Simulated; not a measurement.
Settings and field gradients in LaF3

Cell: a COD entry, taken as it stands.

```cif
data_LaF3
_symmetry_space_group_name_H-M 'P6_322'
_symmetry_Int_Tables_number 182
_cell_length_a 7.1760
_cell_length_b 7.1760
_cell_length_c 7.3440
_cell_angle_alpha 90.000
_cell_angle_beta 90.000
_cell_angle_gamma 120.000
loop_
_atom_site_label
_atom_site_type_symbol
_atom_site_symmetry_multiplicity
_atom_site_Wyckoff_symbol
_atom_site_fract_x
_atom_site_fract_y
_atom_site_fract_z
La La 6 g 0.3333 0.3333 0.0000
F7 F 12 i 0.3800 0.0460 0.1600
F19 F 4 f 0.3333 0.6667 0.0833
F23 F 2 b 0.0000 0.0000 0.2500
```

One atom of each set is listed.

Reference run. Computed with an electronic-structure code: DFT, PBE, plane waves and PAW, scalar-relativistic, 420 eV cutoff, Γ-centred 4×4×3 k-points, Fermi–Dirac smearing 0.02 eV.

It gives V_zz (10²¹ V/m²) La -13.45 (η 0.57), F23 5.83 (η 0.00), among others. Each of these runs changes the input as listed (caps on SCF iterations aside):

A. hamiltonian.xc: pbe → pbesol; scf.occupations.method: fermi_dirac → gaussian; scf.occupations.width: 0.02 → 0.15
B. hamiltonian.xc: pbe → r2scan; accuracy: not typed → low; scf.occupations.method: fermi_dirac → methfessel_paxton; scf.occupations.width: 0.02 → 0.005

Task: How does each run end, and how far do the gradients move?

Result: 

| run | La V_zz (η) | F23 V_zz (η) | largest change of a gradient tensor, all atoms | note |
| --- | --- | --- | --- | --- |
| A | -13.24 (0.56) | 5.79 (0.00) | 0.20 | converged; another functional |
| B | -13.94 (0.58) | 6.10 (0.00) | 0.50 | converged; another functional; cutoff taken 500 eV |

Run B moves them most, on La (V_zz from -13.45 to -13.94); against its own size the tensor moves most on F7 among sites above 0.3 (by 0.33, V_zz from -2.47 to -2.43).

In run A the shift comes from hamiltonian.xc: the other keys steer the path to self-consistency or leave the density as it is (the gap is far wider than the smearing).

Run B changes hamiltonian.xc, accuracy together, so the table can't tell their shares apart.

On the reference run: The largest force is 0.8 eV/Å, so the atoms aren't at the calculated equilibrium and relaxing them would move these values. Without spin–orbit coupling (the program notes it for La) the gradients can shift by some per cent, and by up to a factor of two, as the program warns.

Run times: 3 timed runs behind this (inputs of 24 atoms) took 38 to 57 s of wall time each, on one thread of Intel Xeon Platinum 8488C (Sapphire Rapids). Launch command: `dft run input.yaml --threads 1 --pin off --max-ram 3072MiB --backend cpu --events-out ev --progress --plain --runs-dir out`. The hosts were shared with other jobs. The program was a development build.
